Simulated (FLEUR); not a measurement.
Here is a FLEUR MaX-R8.1 (later development tree) calculation.

inp.xml

```xml
<?xml version="1.0" encoding="UTF-8" standalone="no"?>
<fleurInput fleurInputVersion="0.39">
   <comment>
      TaF3                                                                                                
   </comment>
   <calculationSetup>
      <cutoffs Kmax="5.51" Gmax="17.1" GmaxXC="17.1" numbands="0"/>
      <scfLoop itmax="60" minDistance="0.00001" maxIterBroyd="15" imix="Anderson" alpha="0.05" precondParam="0.0" spinf="2.0" sdNocoIR="T"/>
      <coreElectrons ctail="T" frcor="F" kcrel="0" coretail_lmax="0"/>
      <xcFunctional name="pbe" relativisticCorrections="F"/>
      <magnetism jspins="1"/>
      <soc l_soc="F" theta="0.0" phi="0.0" spav="F"/>
      <expertModes spex="0" secvar="F"/>
      <geometryOptimization l_f="T" forcealpha="1.0" forcemix="BFGS" epsdisp="0.0005" epsforce="0.0002"/>
      <ldaU l_linMix="F" mixParam="0.05" spinf="1.0"/>
   </calculationSetup>
   <cell>
      <bzIntegration valenceElectrons="48.0" mode="hist" fermiSmearingEnergy="0.00183747">
         <kPointListSelection listName="default-1"/>
         <!-- k-points included here -->
         <xi:include xmlns:xi="http://www.w3.org/2001/XInclude" href="kpts.xml"> </xi:include>
      </bzIntegration>
      <!-- symmetry operations included here -->
      <xi:include xmlns:xi="http://www.w3.org/2001/XInclude" href="sym.xml"> </xi:include>
      <bulkLattice scale="1.0">
         <bravaisMatrix>
            <row-1>    7.3721995572895196     0.0000000000000000     0.0000000000000000</row-1>
            <row-2>    0.0000000000000000     7.3721995572895196     0.0000000000000000</row-2>
            <row-3>    0.0000000000000000     0.0000000000000000     7.3721995572895196</row-3>
         </bravaisMatrix>
      </bulkLattice>
   </cell>
   <atomSpecies>
      <species name="Tantalum (Ta)" element="Ta" atomicNumber="73">
         <mtSphere radius="2.04" gridPoints="697" logIncrement="0.019"/>
         <atomicCutoffs lmax="8" lnonsphr="6"/>
         <electronConfig flipSpins="F">
            <coreConfig>(1s1/2) (2s1/2) (2p1/2) (2p3/2) (3s1/2) (3p1/2) (3p3/2) (4s1/2) (3d3/2) (3d5/2) (4p1/2) (4p3/2) (4d3/2) (4d5/2)</coreConfig>
            <valenceConfig>(5s1/2) (5p1/2) (5p3/2) (6s1/2) (4f5/2) (4f7/2) (5d3/2) (5d5/2)</valenceConfig>
            <stateOccupation state="(5d3/2)" spinUp="0.600000" spinDown="0.600000"/>
            <stateOccupation state="(5d5/2)" spinUp="0.900000" spinDown="0.900000"/>
         </electronConfig>
         <energyParameters s="6" p="6" d="5" f="4"/>
         <lo type="SCLO" l="0" n="5" eDeriv="0"/>
         <lo type="SCLO" l="1" n="5" eDeriv="0"/>
         <lo type="SCLO" l="2" n="5" eDeriv="2"/>
         <lo type="SCLO" l="3" n="4" eDeriv="2"/>
      </species>
      <species name="Fluorine (F)" element="F" atomicNumber="9">
         <mtSphere radius="1.27" gridPoints="433" logIncrement="0.024"/>
         <atomicCutoffs lmax="8" lnonsphr="6"/>
         <electronConfig flipSpins="F">
            <coreConfig>(1s1/2)</coreConfig>
            <valenceConfig>(2s1/2) (2p1/2) (2p3/2)</valenceConfig>
            <stateOccupation state="(2p1/2)" spinUp="0.833333" spinDown="0.833333"/>
            <stateOccupation state="(2p3/2)" spinUp="1.666667" spinDown="1.666667"/>
         </electronConfig>
         <energyParameters s="2" p="2" d="3" f="4"/>
         <lo type="SCLO" l="0" n="2" eDeriv="2"/>
         <lo type="SCLO" l="1" n="2" eDeriv="2"/>
         <lo type="SCLO" l="2" n="3" eDeriv="2"/>
      </species>
   </atomSpecies>
   <atomGroups>
      <atomGroup species="Tantalum (Ta)">
         <relPos label="                   1">.0000000000 .0000000000 .0000000000</relPos>
         <force calculate="T" relaxXYZ="TTT"/>
      </atomGroup>
      <atomGroup species="Fluorine (F)">
         <relPos label="                   2">.0000000000 .0000000000 1.000/2.000</relPos>
         <relPos label="                   3">.0000000000 1.000/2.000 .0000000000</relPos>
         <relPos label="                   4">1.000/2.000 .0000000000 .0000000000</relPos>
         <force calculate="T" relaxXYZ="TTT"/>
      </atomGroup>
   </atomGroups>
   <output dos="F" band="F" slice="F">
      <checks vchk="F" cdinf="F"/>
      <bandDOS minEnergy="-.5*Htr" maxEnergy="0.5*Htr" sigma="0.015" storeEVData="T"/>
      <vacuumDOS vacdos="F" integ="F" star="F" nstars="0" locx1="0.0" locy1="0.0" locx2="0.0" locy2="0.0" nstm="0" tworkf="0.0"/>
      <unfoldingBand unfoldBand="F" supercellX="1" supercellY="1" supercellZ="1"/>
      <plotting iplot="0" polar="F">
         <plot TwoD="T" vec1="  1.0  0.0  0.0" vec2="  0.0  1.0  0.0" vec3="  0.0  0.0  1.0" zero="  0.0  0.0  0.0" file="plot"/>
      </plotting>
      <chargeDensitySlicing numkpt="0" minEigenval="0.0" maxEigenval="0.0" nnne="0" pallst="F"/>
      <specialOutput eonly="F"/>
      <moessbauerParams electricFieldGradient="T" isomerShift="T" coreHyperfine="T" valenceHyperfine="T"/>
      <magneticCircularDichroism mcd="F" energyLo="-10.0" energyUp="0.0"/>
   </output>
  <!-- We include the file relax.xml here to enable relaxations (see documentation) -->
  <xi:include xmlns:xi="http://www.w3.org/2001/XInclude" href="relax.xml"> <xi:fallback/> </xi:include>
</fleurInput>
```

File crystal.txt:

```
TaF3
&input cartesian=F /
3.9012000000  0.0000000000  0.0000000000
0.0000000000  3.9012000000  0.0000000000
0.0000000000  0.0000000000  3.9012000000
1.8897261246
1.0 1.0 1.0

4
73 0.0000000000  0.0000000000  0.0000000000
9 0.0000000000  0.0000000000  0.5000000000
9 0.0000000000  0.5000000000  0.0000000000
9 0.5000000000  0.0000000000  0.0000000000

&kpt div1=7 div2=7 div3=7 gamma=T /
```

Potentials or basis: all-electron, FLAPW.

The run is started by

```sh
$ inpgen -f crystal.txt -profile fastHighL
$ # inp.xml edited to the form shown
$ fleur_MPI
```

(1) Predict the band gap on the k mesh.

Results:

(1) none (metal or under the smearing width).

The PBE single point behind this (4 atoms in its input) took 4.4 min on one thread of Arm Neoverse V1. The command was `inpgen -f crystal.txt -profile fastHighL; fleur_MPI`. The host was shared, so the time is rough.
